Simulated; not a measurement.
input.yaml

```yaml
crystal:
  lattice:
    - [2.9464519542, 0.0, 0.0]
    - [-1.4732259771, 2.5517022434, 0.0]
    - [0.0, 0.0, 27.4201878126]
  atoms:
    - { symbol: O, position: [0.3333333333, 0.6666666667, 0.3099905828], spin: 0.11 }
    - { symbol: Co, position: [0.6666666667, 0.3333333333, 0.3538591361], spin: 0.15 }
    - { symbol: O, position: [0.0, 0.0, 0.3977276896], spin: 0.13 }
    - { symbol: Co, position: [0.3333333333, 0.6666666667, 0.441596243], spin: 2.59 }
    - { symbol: O, position: [0.6666666667, 0.3333333333, 0.4858723708], spin: 0.35 }
    - { symbol: Co, position: [0.0, 0.0, 0.5286495794], spin: 2.62 }
    - { symbol: O, position: [0.3333333333, 0.6666666667, 0.5760069049], spin: 0.36 }
    - { symbol: Co, position: [0.6666666667, 0.3333333333, 0.612376503], spin: 2.35 }
    - { symbol: F, position: [0.0, 0.0, 0.6371757496], spin: 1.0 }
basis:
  ecutwfc: 420
kpoints:
  mp_grid: { grid: [12, 12, 1] }
hamiltonian:
  xc: pbesol
scf:
  occupations: { method: gaussian, width: 0.1 }
output:
  forces: true
  eigenvalues: true
  populations: true
  write_density: true
  write_potential: true
  elf: true
  volumetric_format: npy
magnetization:
  spin_polarized: true
relax:
  adjacent_minimum: "off"
  f_tol: 0.03
  max_steps: 70
  constraints: [{ sites: [0, 1, 2, 3] }]
efield:
  axis: 3
  dipole_correction: true
  ramp_width: 0.04
```

Run as
```bash
dft run input.yaml --threads 2 --pin off --max-ram 5120MiB --backend cpu --events-out ev --progress --plain --runs-dir out
```

All numbers below come from DFT PBEsol, scalar-relativistic, plane waves, PAW.

Abridged output:

```
Pseudopotentials: kind: paw
Pseudopotential: O, paw, valence charge 6, recommended cutoff 420 eV (normal)
Pseudopotential: Co, paw, valence charge 17, recommended cutoff 420 eV (normal)
Pseudopotential: F, paw, valence charge 7, recommended cutoff 420 eV (normal)
Functional definition: PBEsol
Crystal: 9 atoms, lattice volume = 206.158 Å³
Basis set: ecut = 420 eV, 3943 PW (Γ), exchange–correlation on 40×40×384 points (8 copies of the dense FFT grid, shifted against one another)
Bands: 66, of which v1, the nominal top of the filled ones, is band 50 counted from 1 (49 counted from 0)
Symmetry: 6 space group operations
k-points: 19 of 144 (time reversal used)
Initial density: superposition of atomic densities (neutral atoms: chi_scale 0, normalization atom)
Starting moments: Σ|m| = 9.66 μB on 9 of 9 sites
Initial wavefunctions: pseudopotential atomic-orbital guess
Functional: x = pbesol(κ = 0.804, μ = 0.12345679), c = pbesol(β = 0.046)
SCF iter   1: F=—  HF=-23393.730259 eV  |F-HF|=—  |Δ(HF+E_count)|=         —  Δρ=4.12e-2 (↑2.83e-2 ↓4.12e-2) dr2=1.28e1  dr2_m=1.14e0  M=8.346 μB ∫|m|=8.378 μB  β_m=1.00  ethr=3.10e-3  p= 0.000 e·Å  D=-1.59e-6 V/Å  ΔV_dip=0.00 eV  dr2_dipole=5.45e0  V_vac-E_F(+/−)=5.47/5.47 eV  ⟨swp⟩=8.6  Hψ=11877  notcnv=0  defer=87
Mixer restart at iter 1: flushing history
efield: sawtooth ramp at fractional position 0.9536 (placed from the atoms, in the widest stretch of the axis that holds none; the zero of the levels goes with the place), width 0.0400; the density the first Hamiltonian is built on has a dipole p =  0.000 e·Å; the dipole correction subtracts the counter field D = -1.59e-6 V/Å, which shifts the + side's vacuum level by +0.00 eV against the − side's; the planar-averaged density in the ramp window peaks in size at 1.4e-5 e/Å³
spin=Collinear: LDOS preconditioning applied to the charge; magnetization (m = ρ↑ − ρ↓) channel mixes plain (no charge-response kernel on spin).
SCF iter   2: F=—  HF=-23400.364002 eV  |F-HF|=—  |Δ(HF+E_count)|=    6.63e0  Δρ=1.95e-2 (↑1.95e-2 ↓1.92e-2) dr2=6.17e0  dr2_m=2.50e-2  M=8.109 μB ∫|m|=8.166 μB  β_m=0.38  ethr=3.10e-3  p=0.036 e·Å  D=3.18e-2 V/Å  ΔV_dip=-0.87 eV  dr2_dipole=2.63e0  V_vac-E_F(+/−)=4.74/5.61 eV  ⟨swp⟩=2.1  Hψ=4305  notcnv=0  defer=297
density mixer auto → msr1: a metal under ldos (density of states about μ 3.45 of a free-electron gas's, 20 screened modes)
SCF iter   3: F=—  HF=-23406.178262 eV  |F-HF|=—  |Δ(HF+E_count)|=    5.81e0  Δρ=1.98e-2 (↑1.98e-2 ↓1.41e-2) dr2=1.31e0  dr2_m=3.93e-1  M=7.931 μB ∫|m|=8.015 μB  β_m=0.69  ethr=3.10e-3  p=0.084 e·Å  D=7.33e-2 V/Å  ΔV_dip=-2.01 eV  dr2_dipole=5.81e-1  V_vac-E_F(+/−)=4.16/6.17 eV  ⟨swp⟩=2.3  Hψ=3947  notcnv=0  defer=297
SCF iter   4: F=—  HF=-23407.547335 eV  |F-HF|=—  |Δ(HF+E_count)|=    1.37e0  Δρ=5.38e-3 (↑5.38e-3 ↓5.27e-3) dr2=2.90e-2  dr2_m=4.25e-2  M=7.804 μB ∫|m|=7.862 μB  β_m=0.74  ethr=1.32e-3  p=0.164 e·Å  D=1.44e-1 V/Å  ΔV_dip=-3.95 eV  dr2_dipole=8.08e-5  V_vac-E_F(+/−)=3.97/7.91 eV  ⟨swp⟩=2.9  Hψ=4140  notcnv=0  defer=274
SCF iter   5: F=—  HF=-23407.878685 eV  |F-HF|=—  |Δ(HF+E_count)|=         —  Δρ=3.98e-2 (↑3.98e-2 ↓3.66e-2) dr2=1.83e-1  dr2_m=2.68e0  M=6.460 μB ∫|m|=6.547 μB  β_m=1.00  ethr=2.93e-5  p=0.154 e·Å  D=1.35e-1 V/Å  ΔV_dip=-3.71 eV  dr2_dipole=3.87e-2  V_vac-E_F(+/−)=3.92/7.63 eV  ⟨swp⟩=3.0  Hψ=5549  notcnv=0  defer=274  κ⁻¹=6.4e-4(r=3)
SCF iter   6: F=—  HF=-23407.660703 eV  |F-HF|=—  |Δ(HF+E_count)|=   2.18e-1  Δρ=4.27e-3 (↑4.27e-3 ↓3.42e-3) dr2=8.18e-2  dr2_m=2.49e-3  M=6.428 μB ∫|m|=6.483 μB  β_m=0.74  ethr=5.05e-5  p=0.143 e·Å  D=1.25e-1 V/Å  ΔV_dip=-3.43 eV  dr2_dipole=1.73e-4  V_vac-E_F(+/−)=4.06/7.49 eV  ⟨swp⟩=3.0  Hψ=5184  notcnv=0  defer=274
SCF iter   7: F=—  HF=-23407.648805 eV  |F-HF|=—  |Δ(HF+E_count)|=   1.19e-2  Δρ=3.05e-3 (↑1.66e-3 ↓3.05e-3) dr2=3.69e-2  dr2_m=4.38e-3  M=6.393 μB ∫|m|=6.449 μB  β_m=0.65  ethr=5.05e-5  p=0.164 e·Å  D=1.44e-1 V/Å  ΔV_dip=-3.94 eV  dr2_dipole=9.62e-3  V_vac-E_F(+/−)=4.15/8.09 eV  ⟨swp⟩=2.8  Hψ=5304  notcnv=0  defer=298
SCF iter   8: F=—  HF=-23407.642954 eV  |F-HF|=—  |Δ(HF+E_count)|=   5.85e-3  Δρ=1.61e-3 (↑1.61e-3 ↓1.02e-3) dr2=2.79e-3  dr2_m=2.58e-3  M=6.375 μB ∫|m|=6.432 μB  β_m=0.82  ethr=3.73e-5  p=0.154 e·Å  D=1.35e-1 V/Å  ΔV_dip=-3.71 eV  dr2_dipole=1.36e-4  V_vac-E_F(+/−)=4.13/7.85 eV  ⟨swp⟩=2.4  Hψ=4642  notcnv=0  defer=295
SCF iter   9: F=—  HF=-23407.643808 eV  |F-HF|=—  |Δ(HF+E_count)|=   8.54e-4  Δρ=8.88e-4 (↑6.48e-4 ↓8.88e-4) dr2=2.03e-3  dr2_m=4.42e-4  M=6.345 μB ∫|m|=6.402 μB  β_m=0.85  ethr=2.82e-6  p=0.154 e·Å  D=1.35e-1 V/Å  ΔV_dip=-3.71 eV  dr2_dipole=2.42e-5  V_vac-E_F(+/−)=4.15/7.85 eV  ⟨swp⟩=2.6  Hψ=4844  notcnv=0  defer=295
SCF iter  10: F=—  HF=-23407.643549 eV  |F-HF|=—  |Δ(HF+E_count)|=   2.58e-4  Δρ=4.59e-4 (↑4.24e-4 ↓4.59e-4) dr2=7.54e-4  dr2_m=5.58e-5  M=6.341 μB ∫|m|=6.399 μB  β_m=0.72  ethr=2.06e-6  p=0.153 e·Å  D=1.34e-1 V/Å  ΔV_dip=-3.69 eV  dr2_dipole=2.37e-5  V_vac-E_F(+/−)=4.16/7.85 eV  ⟨swp⟩=2.0  Hψ=4480  notcnv=0  defer=295
SCF iter  11: F=—  HF=-23407.643371 eV  |F-HF|=—  |Δ(HF+E_count)|=   1.78e-4  Δρ=1.56e-4 (↑6.52e-5 ↓1.56e-4) dr2=6.49e-5  dr2_m=1.34e-5  M=6.341 μB ∫|m|=6.399 μB  β_m=0.70  ethr=7.61e-7  p=0.154 e·Å  D=1.35e-1 V/Å  ΔV_dip=-3.71 eV  dr2_dipole=1.52e-5  V_vac-E_F(+/−)=4.15/7.86 eV  ⟨swp⟩=2.4  Hψ=4694  notcnv=0  defer=295
SCF iter  12: F=—  HF=-23407.643373 eV  |F-HF|=—  |Δ(HF+E_count)|=   2.01e-6  Δρ=5.55e-5 (↑2.10e-5 ↓5.55e-5) dr2=5.75e-6  dr2_m=1.86e-6  M=6.342 μB ∫|m|=6.400 μB  β_m=0.85  ethr=6.55e-8  p=0.154 e·Å  D=1.35e-1 V/Å  ΔV_dip=-3.71 eV  dr2_dipole=1.99e-6  V_vac-E_F(+/−)=4.15/7.86 eV  ⟨swp⟩=3.2  Hψ=4448  notcnv=0  defer=295
SCF iter  13: F=—  HF=-23407.643379 eV  |F-HF|=—  |Δ(HF+E_count)|=   5.46e-6  Δρ=9.32e-5 (↑6.08e-5 ↓9.32e-5) dr2=3.37e-5  dr2_m=4.02e-6  M=6.344 μB ∫|m|=6.402 μB  β_m=0.84  ethr=5.80e-9  p=0.154 e·Å  D=1.35e-1 V/Å  ΔV_dip=-3.71 eV  dr2_dipole=1.02e-7  V_vac-E_F(+/−)=4.15/7.86 eV  ⟨swp⟩=2.4  Hψ=4664  notcnv=0  defer=295
SCF iter  14: F=-23407.643369 eV  HF=-23407.643378 eV  |F-HF|=8.90e-6  |Δ(HF+E_count)|=   7.59e-7  Δρ=4.78e-5 (↑7.26e-6 ↓4.78e-5) dr2=8.98e-6  dr2_m=9.05e-7  M=6.343 μB ∫|m|=6.401 μB  ethr=5.80e-9  p=0.154 e·Å  D=1.35e-1 V/Å  ΔV_dip=-3.71 eV  dr2_dipole=1.19e-6  V_vac-E_F(+/−)=4.15/7.86 eV  ⟨swp⟩=23.8  Hψ=27330  notcnv=0
SCF 1 converged in 14 iterations: F = -23407.643369 eV  dr2 = 8.98e-6
relax step   1: F+E_penalty+E_count = -23407.64336891 eV  Δ(F+E_penalty+E_count) = +0.000e0 eV  max|allowed force component| = 3.721e0 eV/Å  Δτ_max = 0.0000 Å  (14 SCF iters, dr2 threshold 2.25e-5 eV, accepted)
Initial density: handed on by an earlier stage of this run
Starting moments: Σ|m| = 9.66 μB on 9 of 9 sites; this step starts from the density that it was given
Initial wavefunctions: those handed on with the density
   ...
SCF iter  11: F=-23408.577351 eV  HF=-23408.577351 eV  |F-HF|=8.64e-8  |Δ(HF+E_count)|=   3.23e-9  Δρ=6.41e-6 (↑5.43e-7 ↓6.41e-6) dr2=9.96e-8  dr2_m=1.87e-8  M=9.000 μB ∫|m|=9.074 μB  ethr=3.66e-11  p=0.065 e·Å  D=5.69e-2 V/Å  ΔV_dip=-1.56 eV  dr2_dipole=2.13e-9  V_vac-E_F(+/−)=6.33/7.89 eV  ⟨swp⟩=17.1  Hψ=20622  notcnv=0
SCF 8 converged in 11 iterations: F = -23408.577351 eV  dr2 = 9.96e-8
relax step   8: F+E_penalty+E_count = -23408.57735110 eV  Δ(F+E_penalty+E_count) = -1.239e-3 eV  max|allowed force component| = 3.848e-2 eV/Å  Δτ_max = 0.0245 Å  (11 SCF iters, accepted)
SCF iter   1: F=—  HF=-23408.577085 eV  |F-HF|=—  |Δ(HF+E_count)|=         —  Δρ=6.77e-4 (↑4.67e-4 ↓6.77e-4) dr2=4.02e-4  dr2_m=4.76e-4  M=9.000 μB ∫|m|=9.073 μB  β_m=1.00  ethr=3.79e-6  p=0.065 e·Å  D=5.69e-2 V/Å  ΔV_dip=-1.56 eV  dr2_dipole=1.38e-5  V_vac-E_F(+/−)=6.33/7.89 eV  ⟨swp⟩=2.0  Hψ=4518  notcnv=0  defer=280
efield: sawtooth ramp at fractional position 0.9536 (handed on by an earlier solve), width 0.0400; the density the first Hamiltonian is built on has a dipole p = 0.065 e·Å; the dipole correction subtracts the counter field D = 5.69e-2 V/Å, which shifts the + side's vacuum level by -1.56 eV against the − side's; the planar-averaged density in the ramp window peaks in size at 2.7e-5 e/Å³
spin=Collinear: LDOS preconditioning applied to the charge; magnetization (m = ρ↑ − ρ↓) channel mixes plain (no charge-response kernel on spin).
SCF iter   2: F=—  HF=-23408.577481 eV  |F-HF|=—  |Δ(HF+E_count)|=   3.96e-4  Δρ=2.03e-4 (↑1.90e-4 ↓2.03e-4) dr2=1.31e-4  dr2_m=3.33e-6  M=9.000 μB ∫|m|=9.073 μB  β_m=0.32  ethr=4.06e-7  p=0.065 e·Å  D=5.70e-2 V/Å  ΔV_dip=-1.56 eV  dr2_dipole=2.04e-6  V_vac-E_F(+/−)=6.33/7.89 eV  ⟨swp⟩=2.0  Hψ=3776  notcnv=0  defer=281
density mixer auto → msr1: a metal under ldos (density of states about μ 3.09 of a free-electron gas's, 20 screened modes)
SCF iter   3: F=—  HF=-23408.577466 eV  |F-HF|=—  |Δ(HF+E_count)|=   1.48e-5  Δρ=1.51e-4 (↑1.51e-4 ↓1.13e-4) dr2=3.77e-5  dr2_m=8.18e-6  M=9.000 μB ∫|m|=9.073 μB  β_m=0.62  ethr=1.32e-7  p=0.065 e·Å  D=5.70e-2 V/Å  ΔV_dip=-1.56 eV  dr2_dipole=5.67e-9  V_vac-E_F(+/−)=6.33/7.89 eV  ⟨swp⟩=2.1  Hψ=3259  notcnv=0  defer=288
SCF iter   4: F=—  HF=-23408.577473 eV  |F-HF|=—  |Δ(HF+E_count)|=   7.21e-6  Δρ=2.50e-5 (↑2.41e-5 ↓2.50e-5) dr2=1.16e-6  dr2_m=6.56e-7  M=9.000 μB ∫|m|=9.073 μB  β_m=0.73  ethr=3.81e-8  p=0.065 e·Å  D=5.70e-2 V/Å  ΔV_dip=-1.56 eV  dr2_dipole=1.39e-7  V_vac-E_F(+/−)=6.33/7.89 eV  ⟨swp⟩=2.1  Hψ=3646  notcnv=0  defer=289
SCF iter   5: F=—  HF=-23408.577475 eV  |F-HF|=—  |Δ(HF+E_count)|=   1.74e-6  Δρ=1.35e-5 (↑8.17e-6 ↓1.35e-5) dr2=2.17e-7  dr2_m=1.05e-7  M=9.000 μB ∫|m|=9.073 μB  β_m=0.77  ethr=1.17e-9  p=0.065 e·Å  D=5.70e-2 V/Å  ΔV_dip=-1.56 eV  dr2_dipole=5.33e-9  V_vac-E_F(+/−)=6.33/7.89 eV  ⟨swp⟩=2.8  Hψ=4860  notcnv=0  defer=281
SCF iter   6: F=—  HF=-23408.577475 eV  |F-HF|=—  |Δ(HF+E_count)|=   5.29e-8  Δρ=8.84e-6 (↑3.44e-6 ↓8.84e-6) dr2=4.49e-8  dr2_m=4.88e-8  M=9.000 μB ∫|m|=9.073 μB  β_m=0.89  ethr=2.19e-10  p=0.065 e·Å  D=5.69e-2 V/Å  ΔV_dip=-1.56 eV  dr2_dipole=1.91e-9  V_vac-E_F(+/−)=6.33/7.89 eV  ⟨swp⟩=2.4  Hψ=4528  notcnv=0  defer=281
SCF iter   7: F=—  HF=-23408.577475 eV  |F-HF|=—  |Δ(HF+E_count)|=   2.30e-7  Δρ=4.94e-6 (↑2.43e-6 ↓4.94e-6) dr2=2.26e-8  dr2_m=1.25e-8  M=9.000 μB ∫|m|=9.073 μB  β_m=0.94  ethr=4.53e-11  p=0.065 e·Å  D=5.70e-2 V/Å  ΔV_dip=-1.56 eV  dr2_dipole=9.03e-10  V_vac-E_F(+/−)=6.33/7.89 eV  ⟨swp⟩=2.9  Hψ=5066  notcnv=0  defer=276
SCF iter   8: F=—  HF=-23408.577475 eV  |F-HF|=—  |Δ(HF+E_count)|=   1.66e-8  Δρ=5.94e-6 (↑2.14e-6 ↓5.94e-6) dr2=1.36e-7  dr2_m=1.24e-8  M=9.000 μB ∫|m|=9.073 μB  β_m=0.85  ethr=2.28e-11  p=0.065 e·Å  D=5.70e-2 V/Å  ΔV_dip=-1.56 eV  dr2_dipole=4.16e-8  V_vac-E_F(+/−)=6.33/7.89 eV  ⟨swp⟩=2.7  Hψ=4828  notcnv=0  defer=276
SCF iter   9: F=-23408.577475 eV  HF=-23408.577475 eV  |F-HF|=6.72e-9  |Δ(HF+E_count)|=   1.21e-8  Δρ=2.21e-6 (↑9.82e-7 ↓2.21e-6) dr2=9.27e-9  dr2_m=1.98e-9  M=9.000 μB ∫|m|=9.073 μB  ethr=2.28e-11  p=0.065 e·Å  D=5.70e-2 V/Å  ΔV_dip=-1.56 eV  dr2_dipole=5.82e-10  V_vac-E_F(+/−)=6.33/7.89 eV  ⟨swp⟩=16.0  Hψ=21204  notcnv=0
SCF 9 converged in 9 iterations: F = -23408.577475 eV  dr2 = 9.27e-9
relax step   9: F+E_penalty+E_count = -23408.57747519 eV  Δ(F+E_penalty+E_count) = -1.241e-4 eV  max|allowed force component| = 9.959e-3 eV/Å  Δτ_max = 0.0096 Å  (9 SCF iters, accepted)
WARN: The output density's exchange-correlation potential varies sharply where the density is thin. Do not read a vacuum level from v_tot or v_xc, or from such a field of the output density. On a cell that repeats whose density bears no net charge and no dipole along the vacuum's axis use v_es (v_loc + v_h of the components); under efield.dipole_correction with no amplitude use v_es + v_field, which holds any external_charges[].barrier, or the levels of the report's work_function block, which leave it out; under a non-zero efield.amplitude the vacuum is tilted and has no level; on a cell that repeats and bears such a dipole with no correction it is tilted too, and efield.dipole_correction wi ...
WARN: an SCF from ferrimagnetic starting moments (0.11, 0.15, 0.13, 2.59, 0.35, -2.62, 0.36, 2.63, 1.00 Bohr magnetons, atom by atom) was not made, by what the run has read of turns of its moments that order reads lower: the deck asks for what bars it, or types moments that do (magnetization.spin_polarized, in the input reference, names some of the keys), or the run goes by scf.lower_state_search: light, the default, which as a rule tries one only behind a close that has lost an order of both signs, or on which an open d or half-filled 4f shell of a PAW file has lost a moment that was set nearer to Hund's than to what is left; or, under a Hubbard U, one that names an f shell that the input l ...
SCF converged after 9 iterations
Magnetization: 8.9998 μB (53.9999 up, 45.0001 down)
Absolute magnetization: 9.0734 μB (∫|ρ↑−ρ↓|, with the PAW one-centre terms)
Spin contamination: 0.0359 ħ² per cell (⟨S²⟩ above its minimum at these occupations)
Per-site moments (μB) at R_I (Å): [(0.10336657, 0.85942566), (0.16467224, 0.85942566), (0.11343533, 0.85942566), (2.36957769, 0.85755740), (0.32708305, 0.85755740), (2.48571060, 0.86341493), (0.34527024, 0.86090472), (2.51882754, 0.83730795), (0.16090919, 0.83730795)]
Free energy (F): -23408.577475 eV
Harris-Foulkes:  -23408.577475 eV  (|F-HF|=6.72e-9)
Internal energy: -23408.522988 eV  (E = F + TS)
E sigma→0 (E₀):  -23408.550232 eV
Entropy (-TS):   -0.054487 eV (-6.054 meV/atom)
Fermi energy:    1.055444 eV
Dipole field:    D = 0.056993 V/Å  (p = 0.064933 e·Å, saw-weighted, corrected)
Work function:   Φ+ = 6.3300 eV   Φ− = 7.8927 eV
Levels:          The Fermi level and band energies are counted from a zero that moves with the ramp; work functions are not
--- Per-component energies (eV) ---
  E_band       = -2458.574460
  E_kinetic    = 2673.471874
  E_local      = -223840.196819  (includes V_loc(G=0)·N_el)
  E_nonlocal   = 2130.129595
  E_hartree    = 110007.692339
  E_xc         = -983.452306
  E_vxc        = -1270.210640  (∫ρ·V_xc dr)
  E_paw        = -6741.433816  (= ΣΔE_a)
  E_vpaw       = -2164.993703  (= ΣTr[D̂ρ^β])
  E_aug_tail   = 0.011901  (compensation charges beyond the density's cutoff)
  E_efield     = 0.001850  (sawtooth field / dipole correction)
  E_vefield    = -2.172309  (∫n·V_field dr)
  E_ewald      = 93344.315124
  E_core_change = 0.937271  (= ΣΔE_core)
  E_smearing   = -0.054487  (= −TS)
--- Forces (eV/Å), atoms counted from 1 ---
  atom   1  O      0.00000000     0.00000000     4.76577622
  atom   2  Co     0.00000000     0.00000000    -4.14251226
  atom   3  O      0.00000000     0.00000000    -0.79093668
  atom   4  Co     0.00000000     0.00000000     0.15961204
  atom   5  O      0.00000000     0.00000000     0.00995946
  atom   6  Co     0.00000000     0.00000000     0.00467154
  atom   7  O      0.00000000     0.00000000    -0.00688708
  atom   8  Co     0.00000000     0.00000000     0.00180046
  atom   9  F      0.00000000     0.00000000    -0.00148930
--- Band table (eV; the first three rows and the last of 38) ---
  k-point 0 ↑: bands = ["-95.6335", "-95.6046", "-95.4989", "-93.7320", "-59.1389", "-59.0261", "-59.0115", "-59.0115", "-58.9977", "-58.9977", "-58.9366", "-58.9006", "-58.9006", "-57.1456", "-57.1303", "-57.1303", "-23.2044", "-19.5664", "-19.0886", "-18.5716", "-16.5724", "-7.4064", "-6.3161", "-5.3833", "-5.3833", "-4.9447", "-4.9447", "-4.8680", "-4.0803", "-4.0803", "-3.4352", "-3.0239", "-3.0239", "-2.1126", "-2.0575", "-2.0575", "-1.8395", "-1.8395", "-1.7204", "-1.7204", "-1.6457", "-1.4715", "-1.4715", "-1.3558", "-1.0311", "-0.9813", "-0.9813", "-0.0658", "-0.0658", "0.0591", "0.0591", "0.4036", "0.8543", "0.8543", "2.1351", "2.1351", "2.7309", "4.1850", "5.5107", "6.2672", "7.517 ...
  k-point 1 ↑: bands = ["-95.6333", "-95.6044", "-95.4987", "-93.7317", "-59.1385", "-59.0259", "-59.0141", "-59.0122", "-59.0002", "-58.9983", "-58.9363", "-58.9032", "-58.9012", "-57.1452", "-57.1330", "-57.1309", "-23.1819", "-19.4996", "-19.0408", "-18.5472", "-16.5392", "-7.3123", "-6.3049", "-5.4453", "-5.3615", "-5.2031", "-4.9360", "-4.6603", "-4.3273", "-4.1135", "-3.4810", "-3.3592", "-3.1975", "-2.3408", "-2.0779", "-2.0263", "-1.8064", "-1.7784", "-1.6839", "-1.6455", "-1.5224", "-1.4454", "-1.3807", "-1.2646", "-1.0971", "-0.9903", "-0.9770", "-0.2676", "-0.1397", "0.0464", "0.1846", "0.4300", "0.6809", "0.8339", "1.9569", "2.1138", "3.1347", "4.5130", "5.8229", "6.5947", "7.691 ...
  k-point 2 ↑: bands = ["-95.6326", "-95.6037", "-95.4981", "-93.7311", "-59.1373", "-59.0255", "-59.0210", "-59.0140", "-59.0070", "-59.0000", "-58.9354", "-58.9103", "-58.9030", "-57.1441", "-57.1404", "-57.1328", "-23.1206", "-19.3108", "-18.9072", "-18.4806", "-16.4459", "-7.0538", "-6.3028", "-5.6846", "-5.4025", "-5.3089", "-4.9212", "-4.8694", "-4.5855", "-4.2083", "-4.1571", "-3.5843", "-3.5172", "-2.5235", "-2.2264", "-1.9606", "-1.9015", "-1.8106", "-1.6399", "-1.5109", "-1.4937", "-1.3538", "-1.3115", "-1.0995", "-1.0010", "-0.9792", "-0.8158", "-0.4448", "-0.1769", "-0.0167", "0.1331", "0.3432", "0.6032", "0.7924", "1.6392", "2.0719", "4.0604", "5.2924", "6.5374", "7.3928", "8.21 ...
  k-point 18 ↓: bands = ["-93.5379", "-92.5904", "-92.5622", "-92.5111", "-56.9767", "-56.9604", "-56.9603", "-56.0955", "-56.0951", "-56.0894", "-56.0710", "-56.0677", "-56.0474", "-56.0274", "-56.0047", "-56.0047", "-22.5127", "-17.9900", "-17.6229", "-17.5852", "-15.7501", "-5.9408", "-5.8763", "-5.7997", "-5.6182", "-5.4528", "-5.1950", "-5.0519", "-4.7026", "-4.4320", "-4.0637", "-4.0582", "-4.0473", "-2.9772", "-2.1672", "-1.9336", "0.3875", "0.4152", "0.4902", "0.6265", "0.6862", "0.7365", "0.8845", "0.9037", "1.0496", "1.1135", "1.1481", "1.1855", "1.7284", "1.8874", "2.1264", "2.2073", "2.4525", "2.8222", "3.0398", "3.1573", "9.9960", "10.1337", "10.4615", "10.5851", "10.7360", "10. ...
--- Relaxed structure (9 steps of the walk, 9 accepted, 0 SCFs on fresh bases) ---
  F+E_penalty+E_count = -23408.57747519 eV   max|allowed force component| = 9.959e-3 eV/Å
  atoms:
    - { symbol: O, position: [0.33333333, 0.66666666, 0.3099905828] }
    - { symbol: Co, position: [0.66666666, 0.33333333, 0.3538591361] }
    - { symbol: O, position: [0.0, 0.0, 0.39772768] }
    - { symbol: Co, position: [0.33333333, 0.66666666, 0.441596243] }
    - { symbol: O, position: [0.66666666, 0.33333333, 0.48517808] }
    - { symbol: Co, position: [0.0, 0.0, 0.53024979] }
    - { symbol: O, position: [0.33333333, 0.66666666, 0.57472644] }
    - { symbol: Co, position: [0.66666666, 0.33333333, 0.61882109] }
    - { symbol: F, position: [0.0, 0.0, 0.65920815] }
--- Löwdin populations: 9 sites ---
  site symbol q [e]    m [muB]
     0      O      6.4762     0.1232
     1     Co     16.0100     0.1644
     2      O      6.8604     0.1474
     3     Co     15.9386     2.4110
     4      O      6.9448     0.4199
     5     Co     15.9302     2.5243
     6      O      6.9611     0.4412
     7     Co     15.8327     2.5923
     8      F      7.5537     0.1923
  spilling = 0.004972 (of n_electrons = 99.000000)
```

The relaxation met its thresholds.

It took 7.3 min on 2 threads of Arm Neoverse V1 (shared host), peak memory 0.75 GiB.

The state reached may not be the lowest one. The program reads another magnetic order as possibly lower. Moments started parallel, and an antiferromagnetic order may lie lower.